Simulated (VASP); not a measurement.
A run of VASP 6.6.1 is set up as follows.

The input INCAR:

```
ALGO = Normal
EDIFF = 1E-6
ENCUT = 520
GGA = PE
ISIF = 2
ISMEAR = 0
ISPIN = 2
LASPH = True
LCHARG = False
LMAXMIX = 6
LORBIT = 11
LREAL = False
LWAVE = False
MAGMOM = 0 0 4 4 0 0 0 0 0 0
NELM = 100
PREC = Accurate
SIGMA = 0.011
```

KPOINTS

```
k-points
0
Gamma
  6 6 6
```

POSCAR

```
LaMnO3
1.0
    2.7504000000      1.5879441804      4.4253333333
   -2.7504000000      1.5879441804      4.4253333333
    0.0000000000     -3.1758883608      4.4253333333
La Mn O
2 2 6
Direct
    0.2500000000      0.2500000000      0.2500000000
    0.7500000000      0.7500000000      0.7500000000
    0.5000000000      0.5000000000      0.5000000000
    0.0000000000      0.0000000000      0.0000000000
    0.3067000000      0.7500000000      0.1933000000
    0.7500000000      0.1933000000      0.3067000000
    0.1933000000      0.3067000000      0.7500000000
    0.6933000000      0.2500000000      0.8067000000
    0.2500000000      0.8067000000      0.6933000000
    0.8067000000      0.6933000000      0.2500000000
```

Potentials or basis: VASP PAW PBE potentials, release 64 (La, Mn_pv, O).

Command:

```console
$ cat potpaw_PBE.64/La/POTCAR potpaw_PBE.64/Mn_pv/POTCAR potpaw_PBE.64/O/POTCAR > POTCAR
$ mpirun -np 1 vasp_std > vasp.out
```

(1) Estimate the net moment.

(2) Predict the pressure.

(3) Predict the largest force.

(4) Estimate the site moments.

Answers

(1) 7.76 μB per cell.

(2) 7.9 GPa.

(3) 0.110 eV/Å.

(4) La +0.03; Mn +3.51; O +0.06 μB.

Caveat: semilocal functionals often make such compounds metallic where correlation or magnetic order opens a gap, which also shifts bond lengths; only a ferromagnetic start was run, and an antiferromagnetic order may lie lower in energy.

**The experiment to reproduce.**

From “Pbnm to R3-c phase transformation in (1-x)LaFeO3.xLaMnO3 solid solution due to modifications in structure, octahedral tilt and valence states of Fe-Mn”, 2020, arxiv:2012.13824, for a powder of LaMnO3 at 300 K: band gap 1.35 eV (optical).

Measured gap of LaMnO3: 1.35 eV (optical; 300 K; powder; “Pbnm to R3-c phase transformation in (1-x)LaFeO3.xLaMnO3 solid solution due to modifications in structure, octahedral tilt and valence states of Fe-Mn”, 2020, arxiv:2012.13824). This calculation gives 0.00 eV (-1.35 eV). So large a miss can be the level of theory's own, or it may mean another phase, state or a wrong row. Spin-orbit coupling on La is left out. The value is that of PBE on a finite k mesh, which can miss the band edges, without temperature or zero-point motion. Semilocal functionals fall short of measured gaps as a rule. The run's magnetic order (collinear spin, ferromagnetic start) needn't be the measured crystal's.

Run time: the PBE single point behind this (10 atoms in its input) took 7.9 min (wall time) on one MPI rank of Intel Xeon 6975P-C (Granite Rapids). The host was shared with other jobs, which can slow a run.
